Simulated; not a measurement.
The system is GdZn.

```
Gd Zn
1.0
     3.61800    0.00000    0.00000
     0.00000    3.61800    0.00000
     0.00000    0.00000    3.61800
Gd Zn
1 1
Direct
  0.00000 0.00000 0.00000
  0.50000 0.50000 0.50000
```

Base run:

| Property | Result |
| --- | --- |
| Program | unnamed code |
| Functional | PBEsol |
| Potentials or basis | all-electron LAPW, scalar-relativistic |
| Cutoff | 197 eV |
| Density cutoff | 789 eV |
| Basis error allowed | 0.001 eV/atom |
| k mesh | 7 × 7 × 7 |
| Occupations | fermi-dirac, width 0.05 eV |
| Spin | collinear spin, ferromagnetic start |
| Starting moments | [7.0, 0.0] μB |

Its results: pressure -3.7 GPa; net moment 7.43 μB per cell; site moments Gd +7.22; Zn +0.04 μB.

Problem. After a change of settings the same cell gave: pressure 2.2 GPa; net moment 6.55 μB per cell; site moments Gd +6.49; Zn +0.00 μB. Which change was it?
A. k mesh from 7 × 7 × 7 to 5 × 5 × 5
B. functional from PBEsol to r2SCAN
C. potentials or basis from all-electron LAPW, scalar-relativistic to all-electron LAPW, non-relativistic
D. functional from PBEsol to LDA

Solution. C.

Caveats: an open f shell can end in a state above the lowest; relativity is left out, which matters for the heavier elements (some runs).

Not every run made on this cell is shown here.

Wall-clock times with 2 atoms in the input: PBEsol single point, 17 s; LDA band structure, 25 s; r2SCAN band structure, 42 s; PBEsol band structure (4 runs), 37 to 54 s each. They ran on 2 threads of various Arm Neoverse and Intel Xeon processors. Each time covers all that its run computed. The hosts were shared, so the times are rough. The program was a development build.
